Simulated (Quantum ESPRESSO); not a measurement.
Set up this calculation in Quantum ESPRESSO 7.5, as the native input.

| Property | Result |
| --- | --- |
| Task | single point |
| Functional | PW86PBE |
| Dispersion | D3 |
| Potentials or basis | GBRV 1.5 LDA |
| Cutoff | 612 eV |
| Density cutoff | 4898 eV |
| k mesh | 9 × 9 × 8 |
| Occupations | methfessel-paxton, width 0.136 eV |
| Spin | no spin polarisation |
| Mixing beta | 0.5 |
| Most SCF iterations | 120 |
| SCF threshold | 4e-10 Ry |

TiRh:

```
Ti Rh
1.0
     2.98800    0.00000    0.00000
     0.00000    2.98800    0.00000
     0.00000    0.00000    3.35000
Ti Rh
1 1
Direct
  0.66404 0.57769 0.57661
  0.83596 0.92231 0.92339
```

These files were run (other wordings do the same):

pw.in

```
&CONTROL
  calculation = 'scf'
  prefix = 'pwscf'
  outdir = './tmp'
  pseudo_dir = './pseudo'
  tprnfor = .true.
  tstress = .true.
  disk_io = 'nowf'
/
&SYSTEM
  ibrav = 0
  nat = 2
  ntyp = 2
  ecutwfc = 45
  ecutrho = 360
  nbnd = 21
  input_dft = 'pw86pbe'
  occupations = 'smearing'
  smearing = 'mp'
  degauss = 0.00999582
  vdw_corr = 'grimme-d3'
  dftd3_version = 3
/
&ELECTRONS
  conv_thr = 4d-10
  electron_maxstep = 120
  mixing_beta = 0.5
/
ATOMIC_SPECIES
Ti    47.8670 ti_lda_v1.4.uspp.F.UPF
Rh   102.9055 rh_lda_v1.4.uspp.F.UPF
CELL_PARAMETERS angstrom
   2.9880000000    0.0000000000    0.0000000000
   0.0000000000    2.9880000000    0.0000000000
   0.0000000000    0.0000000000    3.3500000000
ATOMIC_POSITIONS crystal
Ti     0.6640426900    0.5776854300    0.5766077500
Rh     0.8359573100    0.9223145700    0.9233922500
K_POINTS automatic
9 9 8 0 0 0
```

Potentials or basis: GBRV 1.5 LDA.

Run with:

```console
$ OMP_NUM_THREADS=1 pw.x -in pw.in > pw.out
```

Results of the run:

```json
{
  "Pressure": "106.4 GPa",
  "Largest force": "26.211 eV/Å",
  "Band gap on the k mesh": "none (metal or under the smearing width)"
}
```

Caveat: the potentials were made for another functional, which shifts forces and pressure; the pressure on the cell as given is tens of GPa; pairwise dispersion overbinds metals, which lowers pressure and volume.

It took 59 s on 1 thread of AMD EPYC 9R14 (Zen 4), on a shared host, peak memory 0.27 GiB.
